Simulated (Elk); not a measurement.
Crystal: GaAs.

```
CELL_PARAMETERS angstrom
0.00000 2.82685 2.82685
2.82685 0.00000 2.82685
2.82685 2.82685 0.00000
ATOMIC_POSITIONS crystal
As 0.75000 0.75000 0.75000
Ga 0.00000 0.00000 0.00000
```

Program: Elk 11.2.3 (patched build). Alike in all runs: no spin polarisation; cell as given; k mesh 8 × 8 × 8; smearing fermi-dirac 0.05 eV.

**Question.** Order these runs on this cell by their band gap on the k mesh, lowest first.
A. level LDA; potentials or basis APW+lo; band path G-X-W-K-G-L-U-W-L-K; tasks [0, 21]; muffin-tin radii Ga 2.21, As 2.21 bohr; gmaxvr 14; lmaxapw 9; rgkmax 8
B. level TB-mBJ; potentials or basis APW+lo; band path G-X-W-K-G-L-U-W-L-K; tasks [0, 21]; muffin-tin radii As 2.16, Ga 2.16 bohr; gmaxvr 14; lmaxapw 9; rgkmax 8
C. level PBEsol; potentials or basis APW+lo converged; tasks [0, 33, 43, 53]; muffin-tin radii Ga 2.16, As 2.16 bohr; gmaxvr 20; lmaxapw 10; rgkmax 10

**Answer.** A (0.28 eV), C (0.44 eV), B (1.70 eV).

Caveats: this is a model potential without an energy functional, so only levels have meaning (some runs).

A k mesh can miss the band edges.

Not every run made on this cell is shown here.

Wall times with 2 atoms in the input: LDA band structure, 17 s on 4 threads of Arm Neoverse V1; TB-mBJ band structure, 57 s on 4 threads of Intel Xeon Platinum 8488C (Sapphire Rapids); PBEsol single point, 1.8 min on 4 threads of Arm Neoverse V1. This isn't a like-for-like benchmark. The hosts were shared with other jobs, which can slow a run.
